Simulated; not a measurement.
# LaSb (Fm-3m): notebook

One crystal, LaSb, is run at these levels: r2SCAN, r2SCAN+U; tasks: relaxation of cell and atoms.

Everything below comes from runs of the program. Logs are shortened: lines on timing, memory, paths and dates and some standing lists are left out, and cuts for length are marked.

### 1 The structure

Symmetry: Fm-3m, No. 225, cubic system. The conventional cell has a = 6.490 Å, b = 6.490 Å, c = 6.490 Å, α = 90.00°, β = 90.00°, γ = 90.00°. Around La (site symmetry m-3m) lie 6 Sb at 3.25 Å. Around Sb (site symmetry m-3m) lie 6 La at 3.25 Å.

### 2 Relaxation of cell and atoms, r2SCAN

The input, input.yaml:

```yaml
crystal:
  lattice:
    - [0.0, 3.245, 3.245]
    - [3.245, 0.0, 3.245]
    - [3.245, 3.245, 0.0]
  atoms:
    - { symbol: La, position: [0.0, 0.0, 0.0] }
    - { symbol: Sb, position: [0.5, 0.5, 0.5] }
hamiltonian:
  xc: r2scan
  pseudopotentials: { kind: paw }
kpoints:
  mp_grid: { grid: [7, 7, 7] }
scf:
  occupations: { method: fermi_dirac, width: 0.05 }
output:
  forces: true
  stress: true
  eigenvalues: true
relax:
  f_tol: 0.01
  max_steps: 40
  cell: { stress_tol: 0.05 }
```

Potentials or basis: built-in PAW.

Command:

```console
dft run input.yaml --threads 2 --pin off --max-ram 5632MiB --backend cpu --events-out ev --progress --plain --runs-dir out
```

Log:

```text
Warning: RAYON_NUM_THREADS=2 ignored (pool sized by the plan → 2); use --threads N
Engine: dft, aarch64-unknown-linux-gnu
Pseudopotentials: kind: paw
Pseudopotential: La, paw, valence charge 11, recommended cutoff 500 eV (meta_gga), La.paw
Pseudopotential: Sb, paw, valence charge 15, recommended cutoff 500 eV (meta_gga), Sb.paw
Functional definition: r2SCAN
  parameter k0 = 0.174
  parameter k1 = 0.065
  parameter a1 = 4.9479
  exchange = r2scan_x(k0 = k0, k1 = k1, a1 = a1)
  correlation = r2scan_c
Crystal: 2 atoms, lattice volume = 68.340 Å³
Basis set: ecut = 500 eV, 1807 PW (Γ), exchange–correlation on 144×144×144 points (64 copies of the dense FFT grid, shifted against one another)
Bands: 17, of which v1, the nominal top of the filled ones, is band 13 counted from 1 (12 counted from 0)
Symmetry: 48 space group operations
Space group: Fm-3m (ITA 225), of the structure as read, at distance tolerance 4.1e-5 Å
k-points: 20 of 343
Non-local potential: La, projectors of the file, l = 0: 3, l = 1: 2, l = 2: 2, l = 3: 3
Non-local potential: Sb, projectors of the file, l = 0: 2, l = 1: 2, l = 2: 2, l = 3: 2
PAW form: soft (Blöchl's): semilocal exchange-correlation on the pseudo side does not see the compensation charge
PAW frozen core: La, regenerated for the run's functional (the file was generated under x = pbe(κ = 0.804, μ = 0.2195149727645171), c = pbe(β = 0.06672455060314922))
PAW frozen core: Sb, regenerated for the run's functional (the file was generated under x = pbe(κ = 0.804, μ = 0.2195149727645171), c = pbe(β = 0.06672455060314922))
PAW one-centre angular grid: La, 974 points (default); XC on 160 Gauss nodes
PAW one-centre angular grid: Sb, 590 points (default); XC on 160 Gauss nodes
Initial density: superposition of atomic densities (neutral atoms: chi_scale 0, normalization atom), corrected by the library's trained network
Initial wavefunctions: pseudopotential atomic-orbital guess
Functional: x = r2scan, c = r2scan; τ floored in thin density (d = 2e-4 eV/Å³)
SCF iter   1: F=—  HF=-12766.833867 eV  |F-HF|=—  |Δ(HF+E_count)|=         —  Δρ=8.41e-3  dr2=9.51e-2  dr2_τ=4.83e-3  ethr=1.77e-3  ⟨swp⟩=5.7  Hψ=1599  notcnv=0
preconditioner: auto → none  [insulator: Δε(μ)=0.201 eV  Ē_g=5.903 eV  σ=0.050 eV  W_gap=0.53  n_scr=14 (ndim 8)  ℏωp=12.7 eV  f_vac=0.000  D(μ)=0.22/eV (n_scr^D=0)  ε∞_Penn≈5.6]
SCF iter   2: F=—  HF=-12766.855291 eV  |F-HF|=—  |Δ(HF+E_count)|=   2.14e-2  Δρ=2.59e-3  dr2=7.33e-3  dr2_τ=1.30e-3  ethr=3.66e-4  ⟨swp⟩=3.0  Hψ=919  notcnv=0
SCF iter   3: F=—  HF=-12766.853602 eV  |F-HF|=—  |Δ(HF+E_count)|=   1.69e-3  Δρ=1.46e-3  dr2=7.36e-4  dr2_τ=3.28e-5  ethr=2.82e-5  ⟨swp⟩=2.5  Hψ=674  notcnv=0
SCF iter   4: F=—  HF=-12766.854057 eV  |F-HF|=—  |Δ(HF+E_count)|=   4.55e-4  Δρ=2.40e-4  dr2=4.27e-5  dr2_τ=1.26e-6  ethr=2.83e-6  ⟨swp⟩=2.1  Hψ=649  notcnv=0
SCF iter   5: F=—  HF=-12766.854044 eV  |F-HF|=—  |Δ(HF+E_count)|=   1.31e-5  Δρ=4.70e-5  dr2=2.06e-6  dr2_τ=2.87e-8  ethr=1.64e-7  ⟨swp⟩=2.1  Hψ=596  notcnv=0
SCF iter   6: F=—  HF=-12766.854043 eV  |F-HF|=—  |Δ(HF+E_count)|=   4.83e-7  Δρ=9.52e-6  dr2=1.05e-7  dr2_τ=4.37e-9  ethr=7.92e-9  ⟨swp⟩=2.1  Hψ=594  notcnv=0
SCF iter   7: F=-12766.854043 eV  HF=-12766.854043 eV  |F-HF|=4.91e-9  |Δ(HF+E_count)|=   7.62e-9  Δρ=3.40e-6  dr2=1.32e-8  dr2_τ=2.91e-10  ethr=3.85e-10  ⟨swp⟩=5.5  Hψ=1636  notcnv=0
SCF 1 converged in 7 iterations: F = -12766.854043 eV  dr2 = 1.32e-8
relax step   1: F+E_penalty+E_count = -12766.85404316 eV  Δ(F+E_penalty+E_count) = +0.000e0 eV  max|allowed force component| = 1.808e-29 eV/Å  Δτ_max = 0.0000 Å  P = +1.994 GPa  Ω = 68.340 Å³  (7 SCF iters, dr2 threshold 1.00e-7 eV, accepted)
Crystal: 2 atoms, lattice volume = 72.513 Å³
Basis set: ecut = 500 eV, 1837 PW (Γ), exchange–correlation on 144×144×144 points (64 copies of the dense FFT grid, shifted against one another)
Initial density: handed on by an earlier stage of this run
Initial wavefunctions: those handed on with the density
iter 1 solved again at ethr=2.71e-5 eV; its pass at ethr=3.10e-3 eV (dr2=7.03e-3 eV) is discarded
SCF iter   1: F=—  HF=-12766.802651 eV  |F-HF|=—  |Δ(HF+E_count)|=         —  Δρ=2.34e-3  dr2=8.12e-3  dr2_τ=1.65e-2  ethr=2.71e-5  ⟨swp⟩=1.6  Hψ=2868  notcnv=0
preconditioner: auto → none  [insulator: Δε(μ)=0.310 eV  Ē_g=5.317 eV  σ=0.050 eV  W_gap=0.58  n_scr=14 (ndim 8)  ℏωp=12.3 eV  f_vac=0.000  D(μ)=0.24/eV (n_scr^D=0)  ε∞_Penn≈6.4]
SCF iter   2: F=—  HF=-12766.859905 eV  |F-HF|=—  |Δ(HF+E_count)|=   5.73e-2  Δρ=1.05e-3  dr2=1.09e-3  dr2_τ=7.12e-5  ethr=2.71e-5  ⟨swp⟩=2.9  Hψ=717  notcnv=0
SCF iter   3: F=—  HF=-12766.859786 eV  |F-HF|=—  |Δ(HF+E_count)|=   1.19e-4  Δρ=4.47e-4  dr2=1.14e-4  dr2_τ=5.14e-6  ethr=4.20e-6  ⟨swp⟩=2.4  Hψ=651  notcnv=0
SCF iter   4: F=—  HF=-12766.859855 eV  |F-HF|=—  |Δ(HF+E_count)|=   6.94e-5  Δρ=1.55e-4  dr2=1.50e-5  dr2_τ=8.43e-7  ethr=4.38e-7  ⟨swp⟩=2.1  Hψ=523  notcnv=0
SCF iter   5: F=-12766.859861 eV  HF=-12766.859860 eV  |F-HF|=1.28e-7  |Δ(HF+E_count)|=   5.49e-6  Δρ=1.60e-5  dr2=1.11e-7  dr2_τ=7.36e-9  ethr=7.69e-10  ⟨swp⟩=6.6  Hψ=2334  notcnv=0
SCF 2 converged in 5 iterations: F = -12766.859861 eV  dr2 = 1.11e-7
relax step   2: F+E_penalty+E_count = -12766.85986056 eV  Δ(F+E_penalty+E_count) = -5.817e-3 eV  max|allowed force component| = 1.883e-28 eV/Å  Δτ_max = 0.0000 Å  P = -1.339 GPa  Ω = 72.513 Å³  energy of the carried Pulay correction = -5.251e-4 eV  (5 SCF iters, dr2 threshold 2.00e-7 eV, accepted)
Crystal: 2 atoms, lattice volume = 70.777 Å³
iter 1 solved again at ethr=4.72e-6 eV; its pass at ethr=3.10e-3 eV (dr2=1.23e-3 eV) is discarded
SCF iter   1: F=—  HF=-12766.858670 eV  |F-HF|=—  |Δ(HF+E_count)|=         —  Δρ=9.51e-4  dr2=1.39e-3  dr2_τ=2.62e-3  ethr=4.72e-6  ⟨swp⟩=2.0  Hψ=2826  notcnv=0
preconditioner: auto → Kerker (q_TF=auto, 2.309 Å⁻¹)  [metal: Δε(μ)=0.205 eV  Ē_g=5.363 eV  σ=0.050 eV  W_gap=0.49  n_scr=14 (ndim 8)  ℏωp=12.5 eV  f_vac=0.000  D(μ)=0.22/eV (n_scr^D=0)]
SCF iter   2: F=—  HF=-12766.867916 eV  |F-HF|=—  |Δ(HF+E_count)|=   9.25e-3  Δρ=5.05e-4  dr2=3.28e-4  dr2_τ=6.62e-6  ethr=4.72e-6  ⟨swp⟩=2.0  Hψ=631  notcnv=0
preconditioner: auto → none  [insulator: Δε(μ)=0.226 eV  Ē_g=5.369 eV  σ=0.050 eV  W_gap=0.52  n_scr=14 (ndim 8)  ℏωp=12.5 eV  f_vac=0.000  D(μ)=0.22/eV (n_scr^D=0)  ε∞_Penn≈6.4]
SCF iter   3: F=—  HF=-12766.867860 eV  |F-HF|=—  |Δ(HF+E_count)|=   5.53e-5  Δρ=1.28e-4  dr2=9.51e-6  dr2_τ=5.38e-7  ethr=1.26e-6  ⟨swp⟩=2.1  Hψ=430  notcnv=0
SCF iter   4: F=—  HF=-12766.867872 eV  |F-HF|=—  |Δ(HF+E_count)|=   1.11e-5  Δρ=5.05e-5  dr2=3.83e-6  dr2_τ=9.00e-8  ethr=3.66e-8  ⟨swp⟩=2.0  Hψ=602  notcnv=0
SCF iter   5: F=—  HF=-12766.867872 eV  |F-HF|=—  |Δ(HF+E_count)|=   5.48e-8  Δρ=2.37e-5  dr2=2.57e-7  dr2_τ=1.73e-8  ethr=1.47e-8  ⟨swp⟩=2.0  Hψ=481  notcnv=0
SCF iter   6: F=-12766.867872 eV  HF=-12766.867872 eV  |F-HF|=1.28e-8  |Δ(HF+E_count)|=   3.59e-7  Δρ=4.44e-6  dr2=1.13e-8  dr2_τ=6.44e-10  ethr=7.69e-10  ⟨swp⟩=6.2  Hψ=1681  notcnv=0
SCF 3 converged in 6 iterations: F = -12766.867872 eV  dr2 = 1.13e-8
relax step   3: F+E_penalty+E_count = -12766.86787188 eV  Δ(F+E_penalty+E_count) = -8.011e-3 eV  max|allowed force component| = 1.519e-29 eV/Å  Δτ_max = 0.0000 Å  P = -0.074 GPa  Ω = 70.777 Å³  energy of the carried Pulay correction = -3.104e-4 eV  (6 SCF iters, dr2 threshold 2.00e-7 eV, accepted)
Crystal: 2 atoms, lattice volume = 70.677 Å³
iter 1 solved again at ethr=9.82e-9 eV; its pass at ethr=3.10e-3 eV (dr2=2.55e-6 eV) is discarded
SCF iter   1: F=—  HF=-12766.867876 eV  |F-HF|=—  |Δ(HF+E_count)|=         —  Δρ=5.72e-5  dr2=4.95e-6  dr2_τ=8.83e-6  ethr=9.82e-9  ⟨swp⟩=3.2  Hψ=2849  notcnv=0
preconditioner: auto → none  [insulator: Δε(μ)=0.230 eV  Ē_g=5.382 eV  σ=0.050 eV  W_gap=0.52  n_scr=14 (ndim 8)  ℏωp=12.5 eV  f_vac=0.000  D(μ)=0.22/eV (n_scr^D=0)  ε∞_Penn≈6.4]
SCF iter   2: F=—  HF=-12766.867906 eV  |F-HF|=—  |Δ(HF+E_count)|=   3.03e-5  Δρ=2.64e-5  dr2=7.68e-7  dr2_τ=5.14e-8  ethr=9.82e-9  ⟨swp⟩=2.9  Hψ=624  notcnv=0
SCF iter   3: F=—  HF=-12766.867906 eV  |F-HF|=—  |Δ(HF+E_count)|=   1.26e-7  Δρ=1.08e-5  dr2=6.71e-8  dr2_τ=2.99e-9  ethr=2.95e-9  ⟨swp⟩=2.6  Hψ=594  notcnv=0
SCF iter   4: F=-12766.867906 eV  HF=-12766.867906 eV  |F-HF|=2.28e-9  |Δ(HF+E_count)|=   3.65e-8  Δρ=3.11e-6  dr2=5.50e-9  dr2_τ=4.32e-10  ethr=5.28e-11  ⟨swp⟩=5.0  Hψ=1361  notcnv=0
SCF 4 converged in 4 iterations: F = -12766.867906 eV  dr2 = 5.50e-9
relax step   4: F+E_penalty+E_count = -12766.86790617 eV  Δ(F+E_penalty+E_count) = -3.429e-5 eV  max|allowed force component| = 3.014e-29 eV/Å  Δτ_max = 0.0000 Å  P = +0.003 GPa  Ω = 70.677 Å³  energy of the carried Pulay correction = -2.980e-4 eV  (4 SCF iters, dr2 threshold 1.37e-8 eV, accepted)
Initial wavefunctions: pseudopotential atomic-orbital guess (no wavefunctions were taken with the density)
iter 1 solved again at ethr=1.03e-6 eV; its pass at ethr=3.10e-3 eV (dr2=2.68e-4 eV) is discarded
SCF iter   1: F=—  HF=-12766.868214 eV  |F-HF|=—  |Δ(HF+E_count)|=         —  Δρ=2.99e-5  dr2=9.24e-8  dr2_τ=4.17e-7  ethr=1.03e-6  ⟨swp⟩=3.0  Hψ=2580  notcnv=0
eigensolver tolerance schedule: the retry pair's looser diagonalisation over-reported the residual by 2904.47 of it (diagonalisation noise at 29.79 of the residual, at the tolerance the schedule requests for it); recorded, not acted on — ethr = c·dr2/N_el stays at c = 1.0e-1
preconditioner: auto → none  [insulator: Δε(μ)=0.231 eV  Ē_g=5.383 eV  σ=0.050 eV  W_gap=0.52  n_scr=14 (ndim 8)  ℏωp=12.5 eV  f_vac=0.000  D(μ)=0.22/eV (n_scr^D=0)  ε∞_Penn≈6.4]
SCF iter   2: F=—  HF=-12766.868214 eV  |F-HF|=—  |Δ(HF+E_count)|=   7.64e-7  Δρ=1.53e-5  dr2=2.78e-8  dr2_τ=2.70e-8  ethr=3.55e-10  ⟨swp⟩=3.1  Hψ=853  notcnv=0
SCF iter   3: F=—  HF=-12766.868214 eV  |F-HF|=—  |Δ(HF+E_count)|=   1.01e-7  Δρ=6.20e-6  dr2=9.40e-9  dr2_τ=4.13e-9  ethr=1.07e-10  ⟨swp⟩=2.0  Hψ=601  notcnv=0
SCF iter   4: F=—  HF=-12766.868214 eV  |F-HF|=—  |Δ(HF+E_count)|=   1.66e-8  Δρ=4.51e-7  dr2=2.75e-10  dr2_τ=3.48e-11  ethr=3.62e-11  ⟨swp⟩=2.0  Hψ=601  notcnv=0
SCF iter   5: F=—  HF=-12766.868214 eV  |F-HF|=—  |Δ(HF+E_count)|=  4.18e-11  Δρ=1.59e-7  dr2=2.25e-11  dr2_τ=1.32e-12  ethr=1.06e-12  ⟨swp⟩=2.0  Hψ=461  notcnv=0
SCF iter   6: F=-12766.868214 eV  HF=-12766.868214 eV  |F-HF|=0.00e0  |Δ(HF+E_count)|=  2.00e-11  Δρ=3.61e-8  dr2=1.52e-12  dr2_τ=1.21e-13  ethr=1.00e-12  ⟨swp⟩=6.8  Hψ=1647  notcnv=0
SCF 5 converged in 6 iterations: F = -12766.868214 eV  dr2 = 1.52e-12
relax step   5: F+E_penalty+E_count = -12766.86821446 eV  Δ(F+E_penalty+E_count) = -3.083e-4 eV  max|allowed force component| = 2.639e-29 eV/Å  Δτ_max = 0.0000 Å  P = +0.005 GPa  Ω = 70.677 Å³  stress off target by 4.84e-3 GPa  SCF on the basis re-selected at this cell (its energy is not comparable with the rows above)  (6 SCF iters)
basis re-selected at this cell: Δ(F+E_penalty+E_count) = -3.083e-4 eV, ΔP = +0.001 GPa vs the last step (what re-selecting the basis moved, of the pressure what is left beyond the Pulay correction that the steps carried, after the strain that the cell walked since its last selection, with what the two solves' SCF thresholds leave and, on support functions, any second-order correction that the steps lacked; it is no measure of the basis error at this ecutwfc). This SCF's stress stands 4.84e-3 GPa from its target on what of the cell is left free (relax.cell.stress_tol is 5.00e-2 GPa) and its largest allowed force component is 2.64e-29 eV/Å (relax.f_tol is 1.00e-2 eV/Å): within both
SCF converged after 6 iterations
Free energy (F): -12766.868214 eV
Harris-Foulkes:  -12766.868214 eV  (|F-HF|=0.00e0)
Internal energy: -12766.866469 eV  (E = F + TS)
E sigma→0 (E₀):  -12766.867342 eV
Entropy (-TS):   -0.001745 eV (-0.873 meV/atom)
Fermi energy:    9.261530 eV
--- Per-component energies (eV) ---
  E_band       = -238.974951
  E_kinetic    = 397.565341
  E_local      = -2101.341457  (includes V_loc(G=0)·N_el)
  E_nonlocal   = 458.212617
  E_hartree    = 913.727685
  E_xc         = -259.528607
  E_vxc        = -262.706968  (∫ρ·V_xc dr)
  E_paw        = -10041.335508  (= ΣΔE_a)
  E_vpaw       = -572.990665  (= ΣTr[D̂ρ^β])
  E_aug_tail   = -0.000001  (compensation charges beyond the density's cutoff)
  E_vtau       = 14.830793  (kinetic-family band-sum trace: ∫τ·v_τ [+ j·A + Jᵃ·Aᵃ] dr)
  E_ewald      = -2134.741090
  E_core_change = 0.574549  (= ΣΔE_core)
  E_smearing   = -0.001745  (= −TS)
  E_closure    = 0.000000  (closes the sum)
  Σ components = -12766.868214   (vs F -12766.868214, Δ=0.00e0)
--- Forces (eV/Å), atoms counted from 1 ---
  atom   1  La    -0.00000000     0.00000000    -0.00000000
  atom   2  Sb     0.00000000    -0.00000000     0.00000000
  max |Σ_I F_I| component: 5.24e-29 eV/Å
--- Stress (GPa, compression-positive) ---
        0.004840      -0.000000      -0.000000
       -0.000000       0.004840      -0.000000
       -0.000000      -0.000000       0.004840
  P = ⅓ Tr σ = 0.0048 GPa (0.048 kbar)
--- Band table (eV; the first three rows and the last of 20) ---
  k-point 0: bands = ["-24.5549", "-19.0657", "-19.0657", "-19.0369", "-19.0369", "-19.0369", "-7.7335", "-7.7335", "-7.7335", "-0.0051", "9.3654", "9.3654", "9.3654", "10.7197", "10.7197", "10.7197", "11.2924"]
  k-point 1: bands = ["-24.5517", "-19.0661", "-19.0661", "-19.0368", "-19.0366", "-19.0366", "-7.7941", "-7.7340", "-7.7340", "0.2018", "8.4426", "8.7736", "8.7736", "10.8022", "10.9398", "10.9398", "11.5538"]
  k-point 2: bands = ["-24.5447", "-19.0669", "-19.0669", "-19.0365", "-19.0359", "-19.0359", "-7.9246", "-7.7350", "-7.7350", "0.7093", "7.0469", "7.9913", "7.9913", "10.9760", "11.3400", "11.3400", "11.6756"]
  k-point 19: bands = ["-24.5358", "-19.0663", "-19.0606", "-19.0362", "-19.0354", "-19.0340", "-7.8972", "-7.8940", "-7.8035", "0.8652", "7.2127", "7.7002", "7.8697", "10.9667", "11.3492", "11.6218", "11.6477"]
--- Relaxed structure (4 steps of the walk, 4 accepted, 1 SCFs on fresh bases) ---
  F+E_penalty+E_count = -12766.86821446 eV   max|allowed force component| = 2.639e-29 eV/Å   (the final SCF, on the basis selected at the relaxed cell)
  cell:  # Å, volume = 70.6775 Å³
    - [5.09537203289559e-35, 3.281585025870857, 3.281585025870857]
    - [3.281585025870857, -1.146458707401508e-33, 3.281585025870857]
    - [3.281585025870857, 3.281585025870857, -1.706949631020023e-33]
  atoms:
    - { symbol: La, position: [-1.2364727430599665e-36, -4.945890971597321e-36, -1.4837672914989322e-35] }
    - { symbol: Sb, position: [0.5, 0.5, 0.5] }
```

It took 15 s on 2 threads of Arm Neoverse V1, shared host; peak memory 0.56 GiB.

Results:

```yaml
Free_energy: -12766.8682 eV
Relaxed_volume: 35.34 Å³/atom
Relaxed_cell: a = 4.641 Å, b = 4.641 Å, c = 4.641 Å, α = 60.00°, β = 60.00°, γ = 60.00°
Space_group_after_relaxing_to_0.05_Å: Fm-3m (No. 225)
Energy_gained_by_relaxing: 7.1 meV/atom
Ionic_steps: 5
Pressure_after_relaxing: 0.0 GPa
Band_gap_on_the_k_mesh: none (metal or under the smearing width)
```

The path:
```
step  energy change (eV)  largest force (eV/Å)  volume (Å³)
   1              0.0000                0.0000        68.34
   2             -0.0058                0.0000        72.51
   3             -0.0138                0.0000        70.78
   4             -0.0139                0.0000        70.68
   5             -0.0142                0.0000        70.68
```

Final structure:
```
La Sb
1.0
     0.00000    3.28159    3.28159
     3.28159    0.00000    3.28159
     3.28159    3.28159    0.00000
La Sb
1 1
Direct
  0.00000 0.00000 0.00000
  0.50000 0.50000 0.50000
```

Caveat: the magnetic or orbital state may not be the lowest; the plane-wave basis is chosen anew once the cell has moved, so the energies of steps on either side of that aren't comparable; the PAW data sets come from PBE, with cores solved anew for the run's functional, which leaves a small shift of forces and pressure. The run has no spin-orbit coupling, so splittings on La, Sb are missing.

[end of part 1 of 2]
